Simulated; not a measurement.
# Strain response of Al3Cu

Method: DFT PBE, scalar-relativistic, plane waves, PAW. (420 eV cutoff, 18×18×8 k-mesh, Gaussian smearing of 0.10 eV, no spin polarisation)

The relaxed crystal:

```
CELL_PARAMETERS angstrom
2.80298 0.00000 0.00000
0.00000 2.80298 0.00000
0.00000 0.00000 7.67580
ATOMIC_POSITIONS crystal
Al 0.00000 0.00000 0.50000
Al 0.50000 0.50000 0.22278
Al 0.50000 0.50000 0.77722
Cu 0.00000 0.00000 0.00000
```

Deformation: c alone is stretched, the rest of the cell is held and the atoms relax, all within the symmetry that the strain leaves. Energies are extrapolated to zero smearing.

| strain (%) | ΔE (meV/atom) | a (Å) | b (Å) | c (Å) |
| --- | --- | --- | --- | --- |
| -3.0 | 7.8 | 2.803 | 2.803 | 7.446 |
| -2.0 | 3.4 | 2.803 | 2.803 | 7.522 |
| -1.0 | 0.8 | 2.803 | 2.803 | 7.599 |
| +0.0 | 0.0 | 2.803 | 2.803 | 7.676 |
| +1.0 | 0.9 | 2.803 | 2.803 | 7.753 |
| +2.0 | 3.7 | 2.803 | 2.803 | 7.829 |
| +3.0 | 8.2 | 2.803 | 2.803 | 7.906 |

Task: What stiffness (1/V) d²E/dε² at zero strain does a cubic fit over all points give?

Result: A cubic fit gives (1/V) d²E/dε² = 188 GPa at zero strain (the elastic constant along c at held a and b).

Wall time of the runs with 4 atoms in the input, where recorded: PBE single point, 6.7 s; PBE relaxation (6 runs), 13 to 20 s each. They ran on one thread of Intel Xeon 6975P-C (Granite Rapids). The times give a sense of scale, and aren't a controlled comparison. The hosts were shared, so the times are rough. The program was a development build.
